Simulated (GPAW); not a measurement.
Runs of GPAW 26.7.0 on SnO2 (Cassiterite). It takes space group P4_2/mnm (No. 136, tetragonal). The conventional cell has a = 4.738 Å, b = 4.738 Å, c = 3.187 Å, α = 90.00°, β = 90.00°, γ = 90.00°. Around Sn (site symmetry mmm) lie 6 O at 2.05 to 2.06 Å. O (site symmetry m2m) is surrounded by 3 Sn at 2.05 to 2.06 Å. 

| task | level | potentials or basis | cell | k mesh | cutoff (eV) | smearing | optimizer | fmax | max steps | kernel | response ecut | mesh quality | gap on the mesh (eV) | pressure (GPa) | relaxed volume (Å³/atom) | largest force (eV/Å) |
| --- | --- | --- | --- | --- | --- | --- | --- | --- | --- | --- | --- | --- | --- | --- | --- | --- |
| single point | r2SCAN | GPAW PAW data sets (gpaw-data 1.2.1), pw | as given | 5 × 5 × 7 | 600 | fermi-dirac 0.01 eV | - | - | - | - | - | not flagged | 2.01 | (b) | - | 0.39 |
| relaxation of cell and atoms | SCAN+D3 | GPAW PAW data sets (gpaw-data 1.2.1), pw | relaxed | 4 × 4 × 5 | 800 | fermi-dirac 0.05 eV | FIRE | 0.05 eV/Å | 40 | - | - | coarse | 1.92 | 0.3 | 11.93 | 0.02 |
| eps q | r2SCAN | GPAW PAW data sets (gpaw-data 1.2.1), pw | as given | 5 × 5 × 7 | 600 | fermi-dirac 0.001 eV | - | - | - | ALDA | 50 eV | not flagged | 2.01 | - | - | - |
| single point | TB-mBJ | GPAW PAW data sets for LDA (gpaw-data 1.2.1), pw | as given | 4 × 4 × 5 | 800 | fermi-dirac 0.05 eV | - | - | - | - | - | coarse | 3.16 | - | - | - |
| relaxation of cell and atoms | BLYP+D4 | PAW data sets generated in the run's folder for this functional, pw | relaxed | 4 × 4 × 5 | 800 | fermi-dirac 0.05 eV | BFGS | 0.02 eV/Å | 100 | - | - | coarse | (a) | -0.1 | 12.31 | - |

Alike in all rows: no spin polarisation.

**Question.** Fill in the values left out.

**Answer.** (a) 0.94; (b) -2.7.

Caveats: spin-orbit coupling is left out, which moves the levels of the heavy elements; the PAW data sets were made with another functional, which shifts forces and pressure a little (some runs); the real-space grid changes only in steps as the cell moves (some runs); the cutoff is short for stress and forces, so pressures can be off by a GPa or more (some runs); response on these states lacks terms of the Hamiltonian (some runs); a model potential gives levels but no total energy (some runs).

A k mesh can miss the band edges, and the runs leave out spin-orbit coupling on Sn.

Runs at the PBE level aren't shown here.

Cost: 5 timed runs behind this (inputs of 6 atoms) took 3.1 to 14 min of wall time each (median 5.7 min), on one thread of Arm Neoverse V1. Of these: r2SCAN single point, 3.1 min; TB-mBJ single point, 4.1 min; BLYP+D4 cell relaxation, 5.7 min; SCAN+D3 cell relaxation, 8.8 min. Each time covers all that its run computed. The hosts were shared, so the times are rough.
